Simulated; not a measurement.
**HfS3: convergence and cost**

Aim, for HfS3: make a cell with atoms moved and axes strained at random, then sweep the plane-wave cutoff on the displaced cell.

Computed with an electronic-structure code (DFT PBE, scalar-relativistic, plane waves, PAW, unless a step's input says otherwise).

1 further run of the same task is left out (set aside as unsound or not needed). Runs told in other sessions of the task aren't counted.

**Experimental background.**

Hafnium trisulfide is a highly insulating chain compound at ambient pressure [1]. The measurements described here were made on single crystals.

UV-VIS absorption at ambient pressure gives an optical gap of 2.45 eV, which the source finds in agreement with earlier work [1]. Electron–hole attraction and zero-point lattice motion would both be expected to place this value below a static quasiparticle gap.

Raman spectra excited at 532 nm at room temperature show eight Ag and four Bg lines, as many of each as symmetry allows for this structure. The rigid-chain modes lie at 74, 113 and 132 cm⁻¹ (Ag) and at 141 cm⁻¹ (Bg) [1]. Internal deformations of the chains give Bg lines at 219, 246 and 260 cm⁻¹ and Ag lines at 267, 274, 322 and 353 cm⁻¹ [1]. The out-of-phase motion of the S–S pairs appears at 524 cm⁻¹, with Ag symmetry [1]. Between 260 and 274 cm⁻¹ the lines are so close that calculated modes are best matched by symmetry as well as by frequency.

Pressure coefficients in the ambient phase were measured at room temperature with KBr as the pressure medium. Among them are 1.94 cm⁻¹/GPa for the 74 cm⁻¹ mode, 1.92 for that at 132 cm⁻¹, 3.34 for that at 141 cm⁻¹, 3.27 for that at 267 cm⁻¹ and 2.28 for that at 322 cm⁻¹ [1]. The S–S mode instead softens slightly, at −0.21 cm⁻¹/GPa [1]. Thermal expansion should therefore lower the frequencies of the modes that stiffen under pressure relative to a static calculation, but leave the S–S mode almost unchanged; bond anharmonicity probably lowers the latter slightly. KBr is a solid medium, so non-hydrostatic stress may affect the slopes.

On compression at room temperature, HfS₃ passes from insulator to semiconductor near 17 GPa, and the agreement of optical absorption with Raman scattering is taken as evidence of a structural origin [1]. In the Raman spectra the change begins at about 13.6 GPa and is complete at about 19.7 GPa [1].

Infrared absorption gives a gap of 0.82 eV at 19 GPa, which belongs to the high-pressure phase and not to the P2₁/m structure [1]. This pressure lies just inside the Raman transition interval, so some of the ambient phase may still have been present. The difference of 1.63 eV from the ambient gap combines a gradual narrowing under pressure with a sudden drop at the transition [1].

Sources

[1] "Insulator-to-superconductor transition in quasi-one-dimensional HfS3 under pressure" (2021, arXiv:2111.02060)

This is context; the session makes no direct comparison.

## 1. The system as given

It takes space group P2_1/m (No. 11, monoclinic). Conventional cell: a = 5.134 Å, b = 3.599 Å, c = 9.169 Å, α = 90.00°, β = 97.56°, γ = 90.00°. Hf (site symmetry m) is surrounded by 8 S at 2.58 to 2.72 Å. S (site symmetry m) has 1 S at 2.07 Å and 2 Hf at 2.59 Å in its first shell of neighbours. Around S (site symmetry m) lie 4 Hf at 2.58 to 2.72 Å.

As a file:

```cif
data_structure
_symmetry_space_group_name_H-M 'P2_1/m'
_symmetry_Int_Tables_number 11
_cell_length_a 5.1340
_cell_length_b 3.5989
_cell_length_c 9.1691
_cell_angle_alpha 90.000
_cell_angle_beta 97.557
_cell_angle_gamma 90.000
_cell_volume 167.94
loop_
_atom_site_label
_atom_site_type_symbol
_atom_site_symmetry_multiplicity
_atom_site_Wyckoff_symbol
_atom_site_fract_x
_atom_site_fract_y
_atom_site_fract_z
_atom_site_occupancy
Hf1 Hf 2 e 0.28558 0.75000 0.65136 1
S1 S 2 e 0.87573 0.75000 0.17818 1
S2 S 2 e 0.23770 0.25000 0.44810 1
S3 S 2 e 0.52716 0.25000 0.82195 1
```

Source of the structure: the Materials Project (structure only). It is taken as it stands there.

## 2. The base run, which the others are set against

Input file input.yaml:

```yaml
crystal:
  lattice:
    - [5.1340115123, 0.0, 0.0]
    - [0.0, 3.59888445, 0.0]
    - [-1.205881944, 0.0, 9.0894540011]
  atoms:
    - { symbol: Hf, position: [0.28558485, 0.75, 0.65135954] }
    - { symbol: Hf, position: [0.71441515, 0.25, 0.34864046] }
    - { symbol: S, position: [0.87572904, 0.75, 0.17818478] }
    - { symbol: S, position: [0.12427096, 0.25, 0.82181522] }
    - { symbol: S, position: [0.23770236, 0.25, 0.44809899] }
    - { symbol: S, position: [0.76229764, 0.75, 0.55190101] }
    - { symbol: S, position: [0.52715722, 0.25, 0.82195145] }
    - { symbol: S, position: [0.47284278, 0.75, 0.17804855] }
basis:
  ecutwfc: 420
kpoints:
  mp_grid: { grid: [6, 8, 4] }
hamiltonian:
  xc: pbe
scf:
  occupations: { method: gaussian, width: 0.02 }
output:
  forces: true
  stress: true
  eigenvalues: true
  populations: true
  write_density: true
  write_potential: true
  elf: true
  volumetric_format: npy
```

It was run beforehand and gave: -4608.0700 eV/atom at zero smearing, pressure 2.15 GPa, largest force 0.461 eV/Å, gap on the mesh 1.11 eV, in 8 SCF cycles and 49 s.

## 3. A displaced cell, for forces

Input file input.yaml:

```yaml
crystal:
  lattice:
    - [5.0639765941, -0.0123253892, 0.0003932023]
    - [-0.0086399595, 3.5937819141, 0.0254873684]
    - [-1.1887359292, 0.067266687, 9.1092698583]
  atoms:
    - { symbol: Hf, position: [0.2641213015, 0.754964108, 0.661014078] }
    - { symbol: Hf, position: [0.7259391417, 0.2272121277, 0.3574590206] }
    - { symbol: S, position: [0.8635122354, 0.7637201865, 0.1614937468] }
    - { symbol: S, position: [0.0989971807, 0.2795931987, 0.8102420722] }
    - { symbol: S, position: [0.2623852172, 0.2309426745, 0.4563057325] }
    - { symbol: S, position: [0.7546821618, 0.7462964463, 0.5595572343] }
    - { symbol: S, position: [0.5290779282, 0.2242234495, 0.82303322] }
    - { symbol: S, position: [0.4833475224, 0.7523609708, 0.1723709126] }
basis:
  ecutwfc: 420
kpoints:
  mp_grid: { grid: [6, 6, 4] }
hamiltonian:
  xc: pbe
scf:
  occupations: { method: gaussian, width: 0.02 }
output:
  forces: true
  stress: true
  eigenvalues: true
```

Started as:

```sh
dft run input.yaml --threads 2 --pin off --max-ram 5120MiB --backend cpu --events-out ev --progress --plain --runs-dir out
```

Log, shortened:

```text
Warning: RAYON_NUM_THREADS=2 ignored (pool sized by the plan → 2); use --threads N
[...]
Pseudopotentials: kind: paw
Pseudopotential: Hf, paw, valence charge 26, recommended cutoff 420 eV (normal), Hf.paw
Pseudopotential: S, paw, valence charge 6, recommended cutoff 420 eV (normal), S.paw
Functional definition: PBE
[...]
Crystal: 8 atoms, lattice volume = 165.770 Å³
Basis set: ecut = 420 eV, 3243 PW (Γ), exchange–correlation on 72×50×128 points (8 copies of the dense FFT grid, shifted against one another)
Bands: 53, of which v1, the nominal top of the filled ones, is band 44 counted from 1 (43 counted from 0)
Symmetry: 1 space group operations
Space group: P1 (ITA 1), of the structure as read, at distance tolerance 5.5e-5 Å
k-points: 76 of 144 (time reversal used)
[...]
SCF iter   1: F=—  HF=-36863.805721 eV  |F-HF|=—  |Δ(HF+E_count)|=         —  Δρ=4.86e-3  dr2=9.36e-2  ethr=1.77e-3  ⟨swp⟩=6.2  Hψ=16163  notcnv=0  defer=3
[...]
SCF iter   9: F=-36863.793260 eV  HF=-36863.793260 eV  |F-HF|=1.32e-9  |Δ(HF+E_count)|=   2.49e-8  Δρ=3.52e-6  dr2=2.96e-8  ethr=1.14e-10  ⟨swp⟩=4.9  Hψ=14450  notcnv=0
[...]
SCF converged after 9 iterations
Free energy (F): -36863.793260 eV
[...]
E sigma→0 (E₀):  -36863.793260 eV
Fermi energy:    9.636763 eV
[...]
--- Forces (eV/Å), atoms counted from 1 ---
  atom   1  Hf     1.57873813     0.10507710    -1.42467621
  atom   2  Hf     0.31087060     0.62012165    -1.43784393
  atom   3  S      3.05394470    -0.01877251     0.69497696
  atom   4  S     -0.08575327    -0.96080870     1.47267736
  atom   5  S     -1.12742966     0.49923956    -0.52087430
  atom   6  S      0.17827555    -0.24814831    -0.13967141
  atom   7  S     -0.89174020     0.28540888     0.47256639
  atom   8  S     -3.01691208    -0.28211698     0.88280639
[...]
--- Stress (GPa, compression-positive) ---
        7.019040       1.632159      -0.743300
        1.632159       3.332795      -1.991297
       -0.743300      -1.991297       1.965135
  P = ⅓ Tr σ = 4.1057 GPa (41.057 kbar)
--- Band table (eV; the first three rows and the last of 76) ---
[...]
```

Wall time 62 s (2 threads of Intel Xeon at 2.50GHz (Skylake/Cascade Lake), shared host); peak memory 0.73 GiB.

The change: all atoms moved at random (spread 0.07 Å), cell strained at random (1 %), on a 6×6×4 mesh.

Read-out: -4607.9742 eV/atom at zero smearing, pressure 4.11 GPa, largest force 3.156 eV/Å and a gap of 0.17 eV on the mesh.

## 4. Plane-wave cutoff on the displaced cell set to 200 eV

Changes to input.yaml since step 3:

```diff
@@ -15,3 +15,3 @@
 basis:
-  ecutwfc: 420
+  ecutwfc: 200
 kpoints:
```

Started as:

```sh
dft run input.yaml --threads 2 --pin off --max-ram 5120MiB --backend cpu --events-out ev --progress --plain --runs-dir out
```

Log, shortened:

```text
Warning: basis.ecutwfc = 200 eV is below the records' recommended 420 eV, and the density's cutoff is lower with it unless basis.ecutrho_ratio is high enough to keep the records' density cutoff: compare with a run at a higher cutoff
Warning: RAYON_NUM_THREADS=2 ignored (pool sized by the plan → 2); use --threads N
[...]
[... 4 set-up lines as earlier in the session ...]
[...]
Crystal: 8 atoms, lattice volume = 165.770 Å³
Basis set: ecut = 200 eV, 1061 PW (Γ), exchange–correlation on 48×36×90 points (8 copies of the dense FFT grid, shifted against one another)
Bands: 53, of which v1, the nominal top of the filled ones, is band 44 counted from 1 (43 counted from 0)
[... 2 set-up lines as earlier in the session ...]
k-points: 76 of 144 (time reversal used)
[...]
SCF iter   9: F=-36850.393176 eV  HF=-36850.393176 eV  |F-HF|=1.24e-8  |Δ(HF+E_count)|=   2.19e-7  Δρ=4.65e-6  dr2=5.92e-8  ethr=1.14e-10  ⟨swp⟩=8.8  Hψ=14098  notcnv=0
[...]
SCF converged after 9 iterations
Free energy (F): -36850.393176 eV
[...]
E sigma→0 (E₀):  -36850.393176 eV
Fermi energy:    9.604594 eV
[...]
--- Forces (eV/Å), atoms counted from 1 ---
  atom   1  Hf     1.53953376     0.10200670    -1.37312781
  atom   2  Hf     0.26805453     0.56809090    -1.37979563
  atom   3  S      3.26575273    -0.00238987     0.68096669
  atom   4  S     -0.02562034    -0.90663117     1.40933136
  atom   5  S     -1.10320383     0.46680301    -0.45992667
  atom   6  S      0.19587860    -0.22042681    -0.19977313
  atom   7  S     -0.91769842     0.26864776     0.43243366
  atom   8  S     -3.22255203    -0.27608059     0.88990871
[...]
--- Stress (GPa, compression-positive) ---
        7.128879       1.500019      -0.720777
        1.500019       2.981228      -1.881347
       -0.720776      -1.881347       1.549843
  P = ⅓ Tr σ = 3.8866 GPa (38.866 kbar)
--- Band table (eV; the first three rows and the last of 76) ---
[...]
```

Wall time 20 s (2 threads of Intel Xeon at 2.50GHz (Skylake/Cascade Lake), shared host); peak memory 0.46 GiB.

Result: -4606.2991 eV/atom at zero smearing, pressure 3.89 GPa, largest force 3.355 eV/Å and a gap of 0.19 eV on the mesh. The log warns that the cutoff lies under the recommended one.

## 5. Plane-wave cutoff on the displaced cell set to 250 eV

Changes to input.yaml since step 4:

```diff
@@ -15,3 +15,3 @@
 basis:
-  ecutwfc: 200
+  ecutwfc: 250
 kpoints:
```

Started as:

```sh
dft run input.yaml --threads 2 --pin off --max-ram 5120MiB --backend cpu --events-out ev --progress --plain --runs-dir out
```

Log, shortened:

```text
Warning: basis.ecutwfc = 250 eV is below the records' recommended 420 eV, and the density's cutoff is lower with it unless basis.ecutrho_ratio is high enough to keep the records' density cutoff: compare with a run at a higher cutoff
Warning: RAYON_NUM_THREADS=2 ignored (pool sized by the plan → 2); use --threads N
[...]
[... 4 set-up lines as earlier in the session ...]
[...]
Crystal: 8 atoms, lattice volume = 165.770 Å³
Basis set: ecut = 250 eV, 1485 PW (Γ), exchange–correlation on 54×40×96 points (8 copies of the dense FFT grid, shifted against one another)
Bands: 53, of which v1, the nominal top of the filled ones, is band 44 counted from 1 (43 counted from 0)
[... 2 set-up lines as earlier in the session ...]
k-points: 76 of 144 (time reversal used)
[...]
SCF iter   9: F=-36861.414235 eV  HF=-36861.414235 eV  |F-HF|=1.06e-8  |Δ(HF+E_count)|=   1.30e-7  Δρ=3.43e-6  dr2=3.68e-8  ethr=1.14e-10  ⟨swp⟩=8.6  Hψ=14043  notcnv=0
[...]
SCF converged after 9 iterations
Free energy (F): -36861.414235 eV
[...]
E sigma→0 (E₀):  -36861.414235 eV
Fermi energy:    9.621111 eV
[...]
--- Forces (eV/Å), atoms counted from 1 ---
  atom   1  Hf     1.60591135     0.10242550    -1.44209786
  atom   2  Hf     0.30804380     0.63041579    -1.43592459
  atom   3  S      3.09091002    -0.01928077     0.69280275
  atom   4  S     -0.11205527    -0.96776569     1.49377254
  atom   5  S     -1.14202134     0.50435930    -0.52584895
  atom   6  S      0.17492502    -0.24789211    -0.14741517
  atom   7  S     -0.87155393     0.28416416     0.48331208
  atom   8  S     -3.05426922    -0.28643776     0.88143422
[...]
--- Stress (GPa, compression-positive) ---
        7.195378       1.613451      -0.715468
        1.613451       3.409638      -2.010167
       -0.715468      -2.010167       2.048843
  P = ⅓ Tr σ = 4.2180 GPa (42.180 kbar)
--- Band table (eV; the first three rows and the last of 76) ---
[...]
```

Wall time 28 s (2 threads of Intel Xeon at 2.50GHz (Skylake/Cascade Lake), shared host); peak memory 0.51 GiB.

Read-out: -4607.6768 eV/atom at zero smearing, pressure 4.22 GPa, largest force 3.192 eV/Å and a gap of 0.18 eV on the mesh. The log warns that the cutoff lies under the recommended one.

## 6. Plane-wave cutoff on the displaced cell set to 300 eV

Changes to input.yaml since step 5:

```diff
@@ -15,3 +15,3 @@
 basis:
-  ecutwfc: 250
+  ecutwfc: 300
 kpoints:
```

Started as:

```sh
dft run input.yaml --threads 2 --pin off --max-ram 5120MiB --backend cpu --events-out ev --progress --plain --runs-dir out
```

Log, shortened:

```text
Warning: basis.ecutwfc = 300 eV is below the records' recommended 420 eV, and the density's cutoff is lower with it unless basis.ecutrho_ratio is high enough to keep the records' density cutoff: compare with a run at a higher cutoff
Warning: RAYON_NUM_THREADS=2 ignored (pool sized by the plan → 2); use --threads N
[...]
[... 4 set-up lines as earlier in the session ...]
[...]
Crystal: 8 atoms, lattice volume = 165.770 Å³
Basis set: ecut = 300 eV, 1943 PW (Γ), exchange–correlation on 60×48×108 points (8 copies of the dense FFT grid, shifted against one another)
Bands: 53, of which v1, the nominal top of the filled ones, is band 44 counted from 1 (43 counted from 0)
[... 2 set-up lines as earlier in the session ...]
k-points: 76 of 144 (time reversal used)
[...]
SCF iter   9: F=-36863.518827 eV  HF=-36863.518827 eV  |F-HF|=1.00e-8  |Δ(HF+E_count)|=   2.30e-7  Δρ=2.78e-6  dr2=1.90e-8  ethr=1.14e-10  ⟨swp⟩=8.6  Hψ=14723  notcnv=0
[...]
SCF converged after 9 iterations
Free energy (F): -36863.518827 eV
[...]
E sigma→0 (E₀):  -36863.518827 eV
Fermi energy:    9.635019 eV
[...]
--- Forces (eV/Å), atoms counted from 1 ---
  atom   1  Hf     1.57912019     0.10593051    -1.43572460
  atom   2  Hf     0.31719320     0.62381084    -1.42986640
  atom   3  S      3.06547489    -0.02119743     0.68282253
  atom   4  S     -0.10697555    -0.96057141     1.48718724
  atom   5  S     -1.12990342     0.49967439    -0.52523465
  atom   6  S      0.17685290    -0.24787107    -0.13472033
  atom   7  S     -0.87175343     0.28423596     0.48509236
  atom   8  S     -3.03003951    -0.28401774     0.87047560
[...]
--- Stress (GPa, compression-positive) ---
        7.141989       1.624622      -0.747844
        1.624622       3.492117      -1.987372
       -0.747844      -1.987372       2.089965
  P = ⅓ Tr σ = 4.2414 GPa (42.414 kbar)
--- Band table (eV; the first three rows and the last of 76) ---
[...]
```

It took 37 s on 2 threads of Intel Xeon at 2.50GHz (Skylake/Cascade Lake), shared host; peak memory 0.57 GiB.

This run gives -4607.9399 eV/atom at zero smearing, pressure 4.24 GPa, largest force 3.165 eV/Å and a gap of 0.17 eV on the mesh. The log warns that the cutoff lies under the recommended one.

## 7. Plane-wave cutoff on the displaced cell set to 350 eV

Changes to input.yaml since step 6:

```diff
@@ -15,3 +15,3 @@
 basis:
-  ecutwfc: 300
+  ecutwfc: 350
 kpoints:
```

Started as:

```sh
dft run input.yaml --threads 2 --pin off --max-ram 5120MiB --backend cpu --events-out ev --progress --plain --runs-dir out
```

Log, shortened:

```text
Warning: basis.ecutwfc = 350 eV is below the records' recommended 420 eV, and the density's cutoff is lower with it unless basis.ecutrho_ratio is high enough to keep the records' density cutoff: compare with a run at a higher cutoff
Warning: RAYON_NUM_THREADS=2 ignored (pool sized by the plan → 2); use --threads N
[...]
[... 4 set-up lines as earlier in the session ...]
[...]
Crystal: 8 atoms, lattice volume = 165.770 Å³
Basis set: ecut = 350 eV, 2481 PW (Γ), exchange–correlation on 64×48×120 points (8 copies of the dense FFT grid, shifted against one another)
Bands: 53, of which v1, the nominal top of the filled ones, is band 44 counted from 1 (43 counted from 0)
[... 2 set-up lines as earlier in the session ...]
k-points: 76 of 144 (time reversal used)
[...]
SCF iter   8: F=-36863.771630 eV  HF=-36863.771630 eV  |F-HF|=3.12e-8  |Δ(HF+E_count)|=   6.38e-7  Δρ=4.94e-6  dr2=6.75e-8  ethr=1.14e-10  ⟨swp⟩=9.7  Hψ=16629  notcnv=0
[...]
SCF converged after 8 iterations
Free energy (F): -36863.771630 eV
[...]
E sigma→0 (E₀):  -36863.771630 eV
Fermi energy:    9.637048 eV
[...]
--- Forces (eV/Å), atoms counted from 1 ---
  atom   1  Hf     1.58190011     0.10344924    -1.42836648
  atom   2  Hf     0.31299238     0.62392583    -1.44042471
  atom   3  S      3.05704713    -0.01991032     0.69340404
  atom   4  S     -0.09221864    -0.96224245     1.47875641
  atom   5  S     -1.12866291     0.50102636    -0.52350352
  atom   6  S      0.17613235    -0.24970855    -0.13724243
  atom   7  S     -0.88698458     0.28692131     0.47692661
  atom   8  S     -3.02018945    -0.28346728     0.88047825
[...]
--- Stress (GPa, compression-positive) ---
        7.057067       1.635592      -0.745792
        1.635591       3.376674      -1.991877
       -0.745792      -1.991877       2.004986
  P = ⅓ Tr σ = 4.1462 GPa (41.462 kbar)
--- Band table (eV; the first three rows and the last of 76) ---
[...]
```

Run time: 41 s. Hardware: 2 threads of Intel Xeon at 2.50GHz (Skylake/Cascade Lake), shared host; peak memory 0.64 GiB.

Result: -4607.9715 eV/atom at zero smearing, pressure 4.15 GPa, largest force 3.159 eV/Å and a gap of 0.17 eV on the mesh. The log warns that the cutoff lies under the recommended one.

## 8. Plane-wave cutoff on the displaced cell: 600 eV

Changes to input.yaml since step 7:

```diff
@@ -15,3 +15,3 @@
 basis:
-  ecutwfc: 350
+  ecutwfc: 600
 kpoints:
```

Started as:

```sh
dft run input.yaml --threads 2 --pin off --max-ram 5120MiB --backend cpu --events-out ev --progress --plain --runs-dir out
```

Log, shortened:

```text
Warning: RAYON_NUM_THREADS=2 ignored (pool sized by the plan → 2); use --threads N
[...]
[... 4 set-up lines as earlier in the session ...]
[...]
Crystal: 8 atoms, lattice volume = 165.770 Å³
Basis set: ecut = 600 eV, 5547 PW (Γ), exchange–correlation on 90×60×150 points (8 copies of the dense FFT grid, shifted against one another)
Bands: 53, of which v1, the nominal top of the filled ones, is band 44 counted from 1 (43 counted from 0)
[... 2 set-up lines as earlier in the session ...]
k-points: 76 of 144 (time reversal used)
[...]
SCF iter   9: F=-36863.798048 eV  HF=-36863.798048 eV  |F-HF|=5.12e-8  |Δ(HF+E_count)|=   3.42e-8  Δρ=3.51e-6  dr2=3.21e-8  ethr=8.03e-11  ⟨swp⟩=4.6  Hψ=14896  notcnv=0
[...]
SCF converged after 9 iterations
Free energy (F): -36863.798048 eV
[...]
E sigma→0 (E₀):  -36863.798048 eV
Fermi energy:    9.636598 eV
[...]
--- Forces (eV/Å), atoms counted from 1 ---
  atom   1  Hf     1.57837245     0.10504520    -1.42424826
  atom   2  Hf     0.31079494     0.61991065    -1.43782961
  atom   3  S      3.05314554    -0.01875117     0.69540188
  atom   4  S     -0.08515674    -0.96055880     1.47195662
  atom   5  S     -1.12738584     0.49914998    -0.52058949
  atom   6  S      0.17846459    -0.24803778    -0.14001440
  atom   7  S     -0.89214665     0.28530188     0.47209715
  atom   8  S     -3.01609358    -0.28205845     0.88318973
[...]
--- Stress (GPa, compression-positive) ---
        7.014073       1.631701      -0.743197
        1.631701       3.327486      -1.990783
       -0.743197      -1.990783       1.959898
  P = ⅓ Tr σ = 4.1005 GPa (41.005 kbar)
--- Band table (eV; the first three rows and the last of 76) ---
[...]
```

It took 84 s on 2 threads of Intel Xeon at 2.50GHz (Skylake/Cascade Lake), shared host; peak memory 1 GiB.

Result: -4607.9748 eV/atom at zero smearing, pressure 4.10 GPa, largest force 3.155 eV/Å and a gap of 0.17 eV on the mesh.

## 9. Summary: the plane-wave cutoff on the displaced cell

ΔE: energy per atom at zero smearing, less that of the run at 600 eV. Pressure is positive in compression and holds a correction for the finite cutoff (Pulay stress).

| cutoff (eV) | ΔE (meV/atom) | pressure (GPa) | largest change of a force component (eV/Å) | gap on the mesh (eV) | plane waves at Γ | SCF cycles | CPU time |
| --- | --- | --- | --- | --- | --- | --- | --- |
| 200 | 1676 | 3.89 | 0.213 | 0.195 | 1061 | 9 | 40 s |
| 250 | 298 | 4.22 | 0.038 | 0.176 | 1485 | 9 | 54 s |
| 300 | 34.9 | 4.24 | 0.022 | 0.171 | 1943 | 9 | 70 s |
| 350 | 3.30 | 4.15 | 0.007 | 0.170 | 2481 | 8 | 80 s |
| 420 | 0.60 | 4.11 | 0.001 | 0.170 | 3243 | 9 | 2 min |
| 600 | 0.00 | 4.10 | 0.000 | 0.170 | 5547 | 9 | 2.7 min |

The times were taken beside other jobs on the same host; read them as orders of magnitude.

## 10. Outcome

| quantity | value |
| --- | --- |
| displaced cell | pressure 4.1 GPa, gap on the mesh 0.17 eV |
| plane-wave cutoff on the displaced cell: within 10 and 1 meV/atom of 600 eV from | 350 eV; 420 eV |

What this shows: In the sweep of the plane-wave cutoff on the displaced cell, 420 eV already comes within 1 meV/atom of the reference, and so do all later runs, at about 0.74 of the reference's time. That is measured against the best run here, which may itself be short of the limit. Total energies converge more slowly with the cutoff than differences between like structures do. The pressure is off by up to 0.2 GPa. Forces stay within 0.01 eV/Å of the reference from 350 eV on. The listed cell is far from this method's equilibrium (2.1 GPa, forces up to 0.46 eV/Å), so its values are not those of the relaxed crystal. These runs have no spin-orbit coupling; with Hf it would split and shift bands. The settings are coarse, so take the values as rough.
